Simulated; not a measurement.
## Ga₃Pt₂: pressure against volume

Ga₃Pt₂, P-3m1, a = 4.241 Å, c = 5.223 Å. The structure is a COD entry; whether it is the stable form wasn't checked. The program: PBEsol, PAW, 420 eV, Γ-centred 12×12×8 mesh on 5 atoms, Gaussian smearing 0.10 eV; no spin polarisation. Shape and atoms are relaxed at each volume; pressure is positive in compression.

```tsv
V (Å³/atom)	P (GPa)
14.320	?
14.808	18.10
15.297	10.92
15.785	4.98
16.273	0.00
16.761	-4.15
17.249	-7.55
17.900	-11.13
```

Take V0 = 16.273 Å³/atom, fit the third-order Birch–Murnaghan form to the other rows, and predict the missing pressure.

With the Eulerian strain f = ½[(V0/V)^(2/3) − 1] and y = P/[3f(1 + 2f)^(5/2)], the form is the line y = B0 + 1.5 B0 (B0′ − 4) f. Rows (f, y): 0.03246, 158.8; 0.02105, 156.0; 0.01025, 153.9; -0.00975, 149.0; -0.01904, 145.7; -0.03078, 141.3. Means f = 0.0006983, y = 150.78; Σ(Δf)² = 0.003004, ΣΔfΔy = 0.8080; the slope is their ratio. y = 150.6 + 269.0 f GPa, so B0 = 150.6 GPa and B0′ = 4 + 2 × (269.0)/(3 × 150.6) = 5.19. At V = 14.320, f = 0.04449, y = 162.57 and P = 26.85 GPa. The run gave 26.81 GPa, so the fit is 0.04 GPa too high, within the rms miss on the fitted rows (0.04 GPa).

Spin–orbit coupling is left out, which can shift energies with elements as heavy as these.

Wall time of the runs with 5 atoms in the input, where recorded: PBEsol fixed-volume relaxation (7 runs), 92 s to 2.7 min each; PBEsol cell relaxation, 3.7 min. They ran on one thread of Arm Neoverse V1 or Arm Neoverse V2. Each time covers all that its run computed. The hosts were shared, and the program was a development build.
